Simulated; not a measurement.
Relativity in HgPd

```
Hg Pd
1.0
     3.06139    0.00000    0.00000
     0.00000    3.06139    0.00000
     0.00000    0.00000    3.77477
Hg Pd
1 1
Direct
  0.00000 0.00000 0.00000
  0.50000 0.50000 0.50000
```

Atoms are numbered in the order listed.

The cell is the one relaxed in the Materials Project (mp-2685), not relaxed further here; entries there can be hypothetical.

Spin polarisation is left out, and whether a magnetic state lies lower isn't shown here.

One fixed cell is solved with r²SCAN by LAPW (all electrons) under different relativistic treatments. Pressure is positive in compression.

No spin–orbit coupling, which matters for the heavy atoms here.

Sampling and basis: a Γ-centred 12×12×10 k mesh, Fermi–Dirac smearing of 0.08 eV, basis error target 0.5 meV/atom, no spin polarisation.

```json
{"setting": "scalar-relativistic", "P (GPa)": "-1.42"}
{"setting": "non-relativistic", "P (GPa)": "?"}
{"setting": "scalar-relativistic, point nuclei", "P (GPa)": "-1.42"}
```

Q: What belongs in the row "non-relativistic", column "P (GPa)"?

A: 11.55.

Cost: 3 timed runs behind this (inputs of 2 atoms) took 69 s to 1.9 min of wall time each, on one thread of Intel Xeon 6975P-C (Granite Rapids), where recorded. Some hosts were shared, so the times are rough. The program was a development build.
